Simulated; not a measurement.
The calculation used an electronic-structure code, DFT PBE, scalar-relativistic, plane waves, PAW.

Cutoff 420 eV; k points 8×8×8 on the computed 3-atom cell (Γ-centred); Gaussian smearing, width 0.02 eV; no spin polarisation.

```
CELL_PARAMETERS angstrom
3.24485 0.00000 0.00000
0.00000 1.41536 3.49563
0.00000 -1.41536 3.49563
ATOMIC_POSITIONS crystal
Mg 0.50000 0.01288 0.01288
F 0.00000 0.56224 0.56224
F 0.51989 0.31265 0.27665
```

**Question.** Is this geometry at equilibrium? Which atom feels the largest force?

**Answer.** It isn't. Atom 3 (F) feels (-0.29, -0.12, 0.37) eV/Å, 0.482 eV/Å in size.

**Question.** Give all forces and the stress.

**Answer.**
| atom | Fx | Fy | Fz |
| --- | --- | --- | --- |
| Mg1 | 0.026 | 0.096 | -0.226 |
| F2 | 0.262 | 0.022 | -0.142 |
| F3 | -0.288 | -0.118 | 0.368 |
Stress (GPa, compression positive):
```
-0.53 -0.02  0.82
-0.02  0.45 -0.26
 0.82 -0.26  0.22
```

This form isn't the usual stable structure of the compound.

Run time: the PBE single point behind this (3 atoms in its input) took 27 s of wall time on one thread (processor not recorded). Command: `dft run input.yaml --threads 1 --pin off --max-ram 1331MiB --backend cpu --events-out ev --progress --plain --runs-dir out`. The program was a development build.
